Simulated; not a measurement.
A plane-wave DFT run (scalar-relativistic PAW potentials unless the input names others): input and command.

```yaml
crystal:
  lattice:
    - [0.0, 3.7776526849, 3.7776526849]
    - [3.7776526849, 0.0, 3.7776526849]
    - [3.7776526849, 3.7776526849, 0.0]
  atoms:
    - { symbol: Sc, position: [0.5, 0.5, 0.5] }
    - { symbol: Sc, position: [0.7559560796, 0.7559560796, 0.7440439204] }
    - { symbol: Al, position: [0.125, 0.125, 0.125] }
    - { symbol: Al, position: [0.625, 0.125, 0.125] }
    - { symbol: Al, position: [0.125, 0.625, 0.125] }
    - { symbol: Al, position: [0.125, 0.125, 0.625] }
basis:
  ecutwfc: 420
kpoints:
  mp_grid: { grid: [6, 6, 6] }
hamiltonian:
  xc: pbe
scf:
  occupations: { method: gaussian, width: 0.1 }
  algorithm: direct_min
output:
  forces: true
  eigenvalues: true
  stress: true
```

```bash
dft run input.yaml --threads 1 --pin off --max-ram 1331MiB --backend cpu --events-out ev --progress --plain --runs-dir out
```

Abridged log:
```
Basis set: ecut = 420 eV, 2085 PW (Γ), exchange–correlation on 72×72×72 points (8 copies of the dense FFT grid, shifted against one another)
Bands: 23, of which v1, the nominal top of the filled ones, is band 17 counted from 1 (16 counted from 0)
Symmetry: 4 space group operations
k-points: 46 of 216 (time reversal used)
SCF iter   1: F=—  HF=-6424.550384 eV  |F-HF|=—  |Δ(HF+E_count)|=         —  Δρ=2.22e-3  dr2=1.32e-2  ethr=1.77e-3  ⟨swp⟩=8.5  Hψ=5637  notcnv=0
SCF iter   2: F=—  HF=-6424.553062 eV  |F-HF|=—  |Δ(HF+E_count)|=   2.68e-3  Δρ=2.62e-3  dr2=1.67e-2  ethr=3.87e-5  ⟨swp⟩=5.4  Hψ=3639  notcnv=0  defer=5
SCF iter   3: F=—  HF=-6424.549711 eV  |F-HF|=—  |Δ(HF+E_count)|=   3.35e-3  Δρ=3.46e-4  dr2=1.46e-4  ethr=2.10e-7  ⟨swp⟩=5.7  Hψ=5221  notcnv=0
SCF iter   4: F=—  HF=-6424.549666 eV  |F-HF|=—  |Δ(HF+E_count)|=   4.53e-5  Δρ=1.70e-5  dr2=8.47e-7  ethr=8.40e-8  ⟨swp⟩=3.2  Hψ=2202  notcnv=0
SCF iter   5: F=—  HF=-6424.549666 eV  |F-HF|=—  |Δ(HF+E_count)|=   7.64e-8  Δρ=4.36e-6  dr2=4.60e-8  ethr=4.85e-10  ⟨swp⟩=6.0  Hψ=3443  notcnv=0
SCF iter   6: F=-6424.549666 eV  HF=-6424.549666 eV  |F-HF|=4.88e-9  |Δ(HF+E_count)|=   5.65e-9  Δρ=1.87e-6  dr2=5.22e-9  ethr=2.64e-11  ⟨swp⟩=5.2  Hψ=2988  notcnv=0
SCF 1 converged in 6 iterations: F = -6424.549666 eV  dr2 = 5.22e-9
  Residual-converged pass: ⟨swp⟩=2.8  Hψ=1901  notcnv=0  max |occ|·‖R‖ = 6.5e-6 eV (tolerance 6.7e-6 eV) dr2=5.53e-9  dr2_onsite=5.04e-10  max |Δocc| = 5.3e-9
SCF converged after 6 iterations
Stability not checked: this state was not tested for a lower state beside it, because a direct minimisation reached the state, and no test of it is asked (direct_minimisation; see scf.lower_state_search)
Free energy (F): -6424.549666 eV
Harris-Foulkes:  -6424.549666 eV  (|F-HF|=4.88e-9)
Internal energy: -6424.533399 eV  (E = F + TS)
E sigma→0 (E₀):  -6424.541532 eV
Entropy (-TS):   -0.016267 eV (-2.711 meV/atom)
Fermi energy:    9.014094 eV
--- Forces (eV/Å), atoms counted from 1 ---
  atom   1  Sc     0.00000000     0.00000000     0.06695445
  atom   2  Sc     0.00000000     0.00000000    -0.23834593
  atom   3  Al    -0.00718273    -0.00718273     0.04517448
  atom   4  Al     0.00547877    -0.00547877     0.04052142
  atom   5  Al    -0.00547877     0.00547877     0.04052142
  atom   6  Al     0.00718273     0.00718273     0.04517448
--- Stress (GPa, compression-positive) ---
        1.133728      -0.082312       0.000000
       -0.082312       1.133728       0.000000
        0.000000       0.000000       1.167090
  P = ⅓ Tr σ = 1.1448 GPa (11.448 kbar)
```

Apart from outputs and empty bands, the input differs from a reference run on usual settings in kpoints.mp_grid.grid: [8, 8, 8] → [6, 6, 6]; scf.algorithm: not typed → "direct_min". The reference, at the same geometry (not necessarily relaxed), gave pressure 1.14 GPa, largest force 0.226 eV/Å, no gap on the mesh. This run converged in 6 SCF iterations (reference: 6) with an energy at zero smearing 4.49 meV/atom below the reference's, pressure 1.14 GPa, largest force 0.238 eV/Å, no gap on the mesh. Its k mesh is looser than usual, and the result moved.

It took 56 s on 1 thread of Arm Neoverse N1, on a shared host, peak memory 0.47 GiB.